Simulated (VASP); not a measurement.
# LaH3 (Fm-3m) in VASP: further runs

One crystal, LaH3, is run at these levels: LDA; tasks: single point.

Everything below comes from runs of VASP 6.6.1. Logs are shortened: lines on timing, memory, paths and dates and some standing lists are left out, and cuts for length are marked.

## (1) Starting point

It takes space group Fm-3m (No. 225, cubic). The conventional cell has a = 5.573 Å, b = 5.573 Å, c = 5.573 Å, α = 90.00°, β = 90.00°, γ = 90.00°. Around La (site symmetry m-3m) lie 8 H at 2.41 Å. H (site symmetry -43m) is surrounded by 4 La at 2.41 Å and 4 H at 2.41 Å. H (site symmetry m-3m) has 8 H at 2.41 Å as nearest neighbours.

The cell comes from a database or a generator and needn't be the stable form of this composition.

## (2) Single point, LDA

Input file INCAR:

```
PREC = Accurate
ENCUT = 550
EDIFF = 1E-6
ISMEAR = 0
SIGMA = 0.05
LREAL = F
LASPH = T
NELM = 100
ALGO = Normal
ISIF = 2
LWAVE = F
LCHARG = F
GGA = CA
NBANDS = 15
ADDGRID = F
```

Input file KPOINTS:

```
regular mesh
0
Gamma
  4 4 4
```

Input file POSCAR:

```
LaH3
1.0
    0.0000000000      2.7864794500      2.7864794500
    2.7864794500      0.0000000000      2.7864794500
    2.7864794500      2.7864794500      0.0000000000
La H
1 3
Direct
    0.0000000000      0.0000000000      0.0000000000
    0.2500000000      0.2500000000      0.2500000000
    0.7500000000      0.7500000000      0.7500000000
    0.5000000000      0.5000000000      0.5000000000
```

Potentials or basis: VASP PAW LDA potentials, release 64 (La, H).

Run with:

```
> cat potpaw_LDA.64/La/POTCAR potpaw_LDA.64/H/POTCAR > POTCAR
> mpirun -np 1 vasp_std > vasp.out
```

OUTCAR:

```text
PREC = Accurate
   ENCUT = 550
   EDIFF = 1E-6
   ISMEAR = 0
   LREAL = F
   LASPH = T
   NELM = 100
   ISIF = 2
   GGA = CA

 Found      8 irreducible k-points:

 Following reciprocal coordinates:
            Coordinates               Weight
  0.000000  0.000000  0.000000      1.000000
  0.250000  0.000000  0.000000      8.000000
  0.500000  0.000000  0.000000      4.000000
  0.250000  0.250000  0.000000      6.000000
  0.500000  0.250000  0.000000     24.000000
 -0.250000  0.250000  0.000000     12.000000
   k-points           NKPTS =      8   k-points in BZ     NKDIM =      8   number of bands    NBANDS=     15
   number of dos      NEDOS =    301   number of ions     NIONS =      4
   total plane-waves  NPLWV =  27000
   dimension x,y,z NGX =    30 NGY =   30 NGZ =   30
   dimension x,y,z NGXF=    60 NGYF=   60 NGZF=   60
   ions per type =               1   3
   NGX,Y,Z   is equivalent  to a cutoff of  12.66, 12.66, 12.66 a.u.
   NGXF,Y,Z  is equivalent  to a cutoff of  25.31, 25.31, 25.31 a.u.
 SYSTEM =  unknown system
   PREC   = accura    normal or accurate (medium, high low for compatibility)
   ISTART =      0    job   : 0-new  1-cont  2-samecut
   ICHARG =      2    charge: 1-file 2-atom 10-const
   ISPIN  =      1    spin polarized calculation?
   LNONCOLLINEAR =      F non collinear calculations
   LSORBIT =      F    spin-orbit coupling
   LASPH  =      T    aspherical Exc in radial PAW
   ENCUT  =  550.0 eV  40.42 Ry    6.36 a.u.   7.54  7.54  7.54*2*pi/ulx,y,z
   NELM   =    100;   NELMIN=  2; NELMDL= -5     # of ELM steps
   EDIFF  = 0.1E-05   stopping-criterion for ELM
   LREAL  =      F    real-space projection
   EDIFFG = 0.1E-04   stopping-criterion for IOM
   NSW    =      0    number of steps for IOM
   IBRION =     -1    ionic relax: 0-MD 1-quasi-New 2-CG
   NFREE  =      0    steps in history (QN), initial steepest desc. (CG)
   ISIF   =      2    stress and relaxation
   ISYM   =      2    0-nonsym 1-usesym 2-fastsym
   POTIM  = 0.5000    time-step for ionic-motion
   TEBEG  =    0.0;   TEEND  =   0.0 temperature during run
   PSTRESS=    0.0 pullay stress
   NELECT =      14.0000    total number of electrons
   NUPDOWN=      -1.0000    fix difference up-down
   EMIN   =  10.00;   EMAX   =-10.00  energy-range for DOS
   EFERMI =   0.00;   METHOD = LEGACY
   ISMEAR =     0;   SIGMA  =   0.05  broadening in eV -4-tet -1-fermi 0-gaus
   EFERMI_NEDOS =   21; number of points for ismear=-14 and -15
   IALGO  =     38    algorithm
   IMIX   =      4    mixing-type and parameters
     AMIX     =   0.40;   BMIX     =  1.00
     AMIX_MAG =   1.60;   BMIX_MAG =  1.00
  volume/ion in A,a.u.               =      10.82        73.00
  Fermi-wavevector in a.u.,A,eV,Ry     =   1.123876  2.123817 17.185477  1.263097
  Thomas-Fermi vector in A             =   2.260545
   LORBIT       =      0    0 simple, 1 ext, 2 COOP (PROOUT), +10 PAW based schemes
   GGA     = CA    functional components
   LHFCALC =     F    Hartree Fock is set to
   AEXX    =    0.0000 exact exchange contribution
   IVDW    =     0    specifies the selected vdW correction
   LEPSILON=     F    determine dielectric tensor
   LRPA    =     F    only Hartree local field effects (RPA)
 non-spin polarized calculation
 Gauss-broadening in eV      SIGMA  =   0.05
  energy-cutoff  :      550.00
  volume of cell :       43.27
 maximum number of plane-waves:      1283
   NGX = 15   NGY = 15   NGZ = 15

 number of electron      13.9999998 magnetization

 Free energy of the ion-electron system (eV)
  ---------------------------------------------------
  ext. energy  EPLUGINS =         0.00000000
  ---------------------------------------------------
  free energy    TOTEN  =       -18.53769478 eV

  energy without entropy =      -18.53587528  energy(sigma->0) =      -18.53678503

 E-fermi :   7.6219     XC(G=0): -10.2944

 val. band max:        6.2646046780   @ k =   0.2500   0.0000   0.0000
 cond. band min:       7.6625493499   @ k =   0.5000   0.0000   0.0000
 fundamental gap:      1.3979446719
 Fermi energy:         7.6218783610

 k-point     1 :       0.0000    0.0000    0.0000
  band No.  band energies     occupation
      1     -25.6448      2.00000
      2      -8.9270      2.00000
      3      -8.9270      2.00000
      4      -8.9270      2.00000
      5      -0.4549      2.00000
      6       4.6634      2.00000
      7       7.8258      0.00000
      8       7.8258      0.00000
      9       7.8258      0.00000
     10       8.1477      0.00000
     11       8.7024      0.00000
     12       8.7024      0.00000
     13       8.7024      0.00000
     14       9.2845      0.00000
     15       9.2845      0.00000

 k-point     2 :       0.2500    0.0000    0.0000
  band No.  band energies     occupation
      1     -25.5802      2.00000
      2      -9.5716      2.00000
      3      -8.9926      2.00000
      4      -8.9926      2.00000
      5       0.8099      2.00000
      6       3.4964      2.00000
      7       6.2646      2.00000
      8       7.9665      0.00000
      9       7.9665      0.00000
     10       8.6838      0.00000
     11       8.6838      0.00000
     12       9.0177      0.00000
     13       9.2466      0.00000
     14       9.2466      0.00000
     15       9.2917      0.00000

 k-point     3 :       0.5000    0.0000    0.0000
  band No.  band energies     occupation
      1     -25.5142      2.00000
      2     -10.1207      2.00000
      3      -9.0565      2.00000
      4      -9.0565      2.00000
      5       1.5613      2.00000
      6       3.6048      2.00000
      7       5.4707      2.00000
      8       7.6625      0.25000
      9       7.6625      0.25000
     10       8.7779      0.00000
     11       8.7779      0.00000
     12       9.1797      0.00000
     13       9.1797      0.00000
     14       9.1822      0.00000
     15       9.2990      0.00000

 k-point     4 :       0.2500    0.2500    0.0000
  band No.  band energies     occupation
      1     -25.5590      2.00000
      2      -9.5659      2.00000
      3      -9.1118      2.00000
      4      -9.1118      2.00000
      5       1.2334      2.00000
      6       2.9494      2.00000
      7       5.2879      2.00000
      8       8.4356      0.00000
      9       8.4356      0.00000
     10       8.9255      0.00000
     11       8.9452      0.00000
     12       8.9452      0.00000
     13       9.0149      0.00000
     14       9.4219      0.00000
     15       9.8708      0.00000

 k-point     5 :       0.5000    0.2500    0.0000
  band No.  band energies     occupation
      1     -25.4932      2.00000
      2      -9.9201      2.00000
      3      -9.3839      2.00000
      4      -9.1747      2.00000
      5       2.3202      2.00000
      6       2.9143      2.00000
      7       4.0456      2.00000
      8       8.4502      0.00000
      9       8.5771      0.00000
     10       8.8352      0.00000
     11       8.9664      0.00000
     12       9.1284      0.00000
     13       9.1287      0.00000
     14       9.2343      0.00000
     15       9.8239      0.00000

 k-point     6 :      -0.2500    0.2500    0.0000
  band No.  band energies     occupation
      1     -25.5149      2.00000
      2      -9.7996      2.00000
      3      -9.4159      2.00000
      4      -9.0581      2.00000
      5       2.2144      2.00000
      6       3.1769      2.00000
      7       4.1300      2.00000
      8       8.2952      0.00000
      9       8.5518      0.00000
     10       8.6808      0.00000
     11       8.9769      0.00000
     12       9.1210      0.00000
     13       9.1316      0.00000
     14       9.2000      0.00000
     15       9.6218      0.00000

 [... further k-points ...]

------------------------ aborting loop because EDIFF is reached ----------------------------------------

  FORCE on cell =-STRESS in cart. coord.  units (eV):
  Direction    XX          YY          ZZ          XY          YZ          ZX
  --------------------------------------------------------------------------------------
  -------------------------------------------------------------------------------------
  Total       -1.2131843     -1.2131843     -1.2131843     -0.0000000      0.0000000     -0.0000000
  in kB      -44.9200093    -44.9200093    -44.9200093     -0.0000000      0.0000000     -0.0000000
  external PRESSURE =     -44.9200093 kB  Pullay stress =       0.0000000 kB

 VOLUME and BASIS-vectors are now :
 -----------------------------------------------------------------------------
  energy-cutoff  :      550.00
  volume of cell :       43.27
      direct lattice vectors                 reciprocal lattice vectors
     0.000000000  2.786479450  2.786479450    -0.179437892  0.179437892  0.179437892
     2.786479450  0.000000000  2.786479450     0.179437892 -0.179437892  0.179437892
     2.786479450  2.786479450  0.000000000     0.179437892  0.179437892 -0.179437892

 POSITION                                       TOTAL-FORCE (eV/Angst)
 -----------------------------------------------------------------------------------
      0.00000      0.00000      0.00000        -0.000000      0.000000      0.000000
      1.39324      1.39324      1.39324        -0.000000     -0.000000     -0.000000
      4.17972      4.17972      4.17972         0.000000      0.000000      0.000000
      2.78648      2.78648      2.78648        -0.000000      0.000000      0.000000
 -----------------------------------------------------------------------------------
    total drift:                                0.000000     -0.000000     -0.000000

  FREE ENERGIE OF THE ION-ELECTRON SYSTEM (eV)
  ---------------------------------------------------
  free  energy   TOTEN  =       -18.5376947845 eV

  energy  without entropy=      -18.5358752791  energy(sigma->0) =      -18.53678503
```

It used 5.7 s of CPU time on 1 thread of Intel(R) Xeon(R) Platinum 8488C (Sapphire Rapids) (shared host), which was overloaded at the time.

These settings aren't checked as converged: the numbers below hold their error.

Results:

| Quantity | Value |
| --- | --- |
| Free energy | -18.5377 eV |
| Pressure | -4.5 GPa |
| Band gap on the k mesh | none (metal or under the smearing width) |

Caveat: the k mesh is coarse (spacing up to 0.49 Å⁻¹), so the values aren't converged.

## (3) Single point, LDA

INCAR is that of step 2.

KPOINTS is that of step 2.

Input file POSCAR:

```
LaH3
1.0
    0.0000000000      2.7864794500      2.7864794500
    2.7864794500      0.0000000000      2.7864794500
    2.7864794500      2.7864794500      0.0000000000
La H
1 3
Direct
    0.0010720000     -0.0024160000     -0.0049440000
    0.2532360000      0.2274950000      0.2357170000
    0.7573300000      0.7385030000      0.7643790000
    0.4948670000      0.5128930000      0.4979460000
```

Potentials or basis: VASP PAW LDA potentials, release 64 (La, H).

Run with:

```
> cat potpaw_LDA.64/La/POTCAR potpaw_LDA.64/H/POTCAR > POTCAR
> mpirun -np 1 vasp_std > vasp.out
```

Run time: 25 s. Hardware: 1 thread of Intel Xeon Platinum 8488C (Sapphire Rapids), shared host; peak memory 0.17 GiB.

These settings aren't checked as converged: the numbers below hold their error.

Results:

```
Free energy            : -18.5097 eV
Pressure               : -4.3 GPa
Largest force          : 0.338 eV/Å
Band gap on the k mesh : none (metal or under the smearing width)
```

Caveat: the k mesh is coarse (spacing up to 0.49 Å⁻¹), so the values aren't converged.

## (4) For comparison

An earlier run on the cell as given: functional PBE; potentials or basis VASP PAW PBE potentials, release 64 (La, H); cutoff 520 eV; k mesh 8 × 8 × 8; occupations fermi-dirac, width 0.05 eV; no spin polarisation.

- Pressure: -0.4 GPa
- Band gap on the k mesh: none (metal or under the smearing width)
